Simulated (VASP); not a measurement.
MgSiP2:

```
CELL_PARAMETERS angstrom
-2.86050 2.86050 5.04750
2.86050 -2.86050 5.04750
2.86050 2.86050 -5.04750
ATOMIC_POSITIONS crystal
P 0.14500 0.62500 0.02000
P 0.87500 0.85500 0.48000
P 0.60500 0.12500 0.98000
P 0.37500 0.39500 0.52000
Si 0.75000 0.25000 0.50000
Si 0.00000 0.00000 0.00000
Mg 0.25000 0.75000 0.50000
Mg 0.50000 0.50000 0.00000
```

Base run:

```yaml
Program: VASP 6.6.1
Functional: r2SCAN
Potentials_or_basis: VASP PAW PBE potentials, release 64 (P, Si, Mg)
Cutoff: 520 eV
k_mesh: 8 × 8 × 8
Occupations: gaussian, width 0.02 eV
Spin: no spin polarisation
```

Its results: band gap on the k mesh 0.95 eV, indirect (least direct gap 0.98 eV).

Q: After a change of settings the same cell gave: band gap on the k mesh 1.35 eV, indirect (least direct gap 1.47 eV). Which change was it?
A. functional from r2SCAN to PBEsol
B. functional from r2SCAN to LDA; potentials or basis from VASP PAW PBE potentials, release 64 (P, Si, Mg) to VASP PAW LDA potentials, release 64 (P, Si, Mg)
C. functional from r2SCAN to TB-mBJ

A: C.

Runs at the PBE level aren't shown here.

Wall times with 8 atoms in the input: LDA band structure, 6.5 min; PBEsol band structure, 7.2 min; TB-mBJ band structure, 13 min; r2SCAN band structure, 23 min. They ran on 2 MPI ranks of Intel Xeon Platinum 8375C (Ice Lake). The times give a sense of scale, and aren't a controlled comparison. The hosts were shared with other jobs.
